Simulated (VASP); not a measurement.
Here is a VASP 6.6.1 calculation.

File INCAR:

```
PREC = Accurate
ENCUT = 520
EDIFF = 1E-7
ISMEAR = 0
SIGMA = 0.02
LREAL = False
LASPH = True
NELM = 60
ALGO = Fast
ISIF = 2
LWAVE = False
LCHARG = False
GGA = PE
NBANDS = 24
```

The input KPOINTS:

```
Automatic mesh
0
Gamma
  10 10 6
```

File POSCAR:

```
PtS
1.0
    3.5315841847      0.0000000000      0.0000000000
    0.0000000000      3.5315841847      0.0000000000
    0.0000000000      0.0000000000      6.1122473582
Pt S
2 2
Direct
    0.5000000000      0.0000000000      0.5000000000
    0.0000000000      0.5000000000      0.0000000000
    0.0000000000      0.0000000000      0.7500000000
    0.0000000000      0.0000000000      0.2500000000
```

Potentials or basis: VASP PAW PBE potentials, release 64 (Pt, S).

Run with:

```console
$ cat potpaw_PBE.64/Pt/POTCAR potpaw_PBE.64/S/POTCAR > POTCAR
$ mpirun -np 1 vasp_std > vasp.out
```

Question: Estimate the pressure.

Answer: -0.3 GPa.

Question: Estimate the band gap on the k mesh.

Answer: 0.35 eV, direct.

Stress tensor (GPa, compression positive):
```
-0.29  0.00  0.00
 0.00 -0.29  0.00
 0.00  0.00 -0.37
```

Caveat: spin-orbit coupling is left out, which moves the levels of the heavy elements. A k mesh can miss the band edges.

Time and hardware: the PBE single point behind this (4 atoms in its input) took 2.2 min of wall time on one MPI rank of Intel Xeon Platinum 8488C (Sapphire Rapids). The host was shared with other jobs.
